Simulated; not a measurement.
## Where the states of Be₂B lie

```xyz
3
Lattice="0.0000 2.3350 2.3350 2.3350 0.0000 2.3350 2.3350 2.3350 0.0000" Properties=species:S:1:pos:R:3 pbc="T T T"
Be    1.1675    1.1675    1.1675
Be    3.5025    3.5025    3.5025
B     0.0000    0.0000    0.0000
```

The cell comes from COD entry 9009052, which wasn't checked; take it as a given geometry.

Theory: DFT, PBE, all-electron LAPW, scalar-relativistic.

The runs use a Γ-centred 12×12×12 k mesh, Fermi–Dirac smearing of 0.03 eV, basis error target 1 meV/atom, no spin polarisation.

States per eV and cell, averaged over 0.6 eV, from -5.8 to 3.6 eV, with energies (bin centres) from the Fermi level; empty bins are left out. 

```tsv
E (eV)	total
-5.6	0.31
-5.0	0.58
-4.4	0.91
-3.8	0.68
-3.2	0.85
-2.6	1.05
-2.0	1.20
-1.4	1.08
-0.8	0.97
-0.2	0.86
0.4	0.69
1.0	0.41
1.6	0.25
2.2	0.12
3.4	0.02
```

Time and hardware: the run behind this (3 atoms in its input) took 2.1 s of wall time on one thread (processor not recorded). The program was a development build.
